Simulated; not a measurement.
A 2-atom cell of CsCl (Fm-3m) from a materials database, relaxed with r2SCAN in a PAW code. It is cubic, Fm-3m (No. 225); conventional cell a = 7.004 Å, 42.95 Å³ an atom. Around Cs lie 6 Cl at 3.50 Å; around Cl lie 6 Cs at 3.50 Å.

The axes x, y and z are those of this cell:
```
Cs Cl
1.0
     0.00000    3.50210    3.50210
     3.50210    0.00000    3.50210
     3.50210    3.50210    0.00000
Cs Cl
1 1
Direct
  0.00000 0.00000 0.00000
  0.50000 0.50000 0.50000
```

Unstrained: PBE gives an indirect gap of 4.926 eV, from X to Γ; the least direct gap is 4.947 eV at Γ. With r2SCAN the valence top lies at X and the conduction bottom at Γ, 5.486 eV higher; the smallest vertical gap, at Γ, is 5.511 eV. The HSE06 gap is indirect, 6.170 eV (X to Γ), below the direct gap of 6.198 eV at Γ. Meshes: PBE 6×6×6, r2SCAN 6×6×6, HSE06 4×4×4. Strains are changes of length per length. After each strain the atoms were relaxed again with r2SCAN within the symmetry that the strain leaves, so tilts or polar shifts that break it weren't tested; points keep the names that they have in the unstrained zone. The values are computed, spin-unpolarised, and not measurements.

Q: One strain changed the r2SCAN stress by xx -1.30, yy -1.30, zz +0.02 GPa (compression positive) and the gap by -0.334 eV (PBE), -0.336 eV (r2SCAN), -0.352 eV (HSE06). Which kind of strain was it, and roughly how large?

A: Epitaxial +5.3 % in the xy plane, free normal strain -1.40 %. The pattern of the stress gives the kind; the size needs the stiffness, so it is an estimate.

Q: One strain changed the r2SCAN stress by xx +4.21, yy +4.21, zz +4.21 GPa (compression positive) and the gap by +0.188 eV (PBE), -0.011 eV (r2SCAN), +0.159 eV (HSE06). Which kind of strain was it, and roughly how large?

A: Isotropic -5.9 % on every length. The pattern of the stress gives the kind; the size needs the stiffness, so it is an estimate.

The runs are scalar-relativistic, without spin-orbit coupling.

The meshes of the hybrids are coarse, so their gaps aren't converged to the digits shown.

Wall times with 2 atoms in the input: PBE single point (3 runs), 0.7 to 1.6 s each; r2SCAN single point (3 runs), 1.6 to 4 s each; HSE06 single point (3 runs), 20 to 44 s each. They ran on 4 threads of Arm Neoverse V1 or Intel Xeon Platinum 8259CL (Skylake/Cascade Lake). Launch command: `dft run input.yaml --threads 4 --pin off --max-ram 5529MiB --backend cpu --events-out ev --progress --plain --runs-dir out`. Each time covers all that its run computed. The hosts were shared, so the times are rough. The program was a development build.
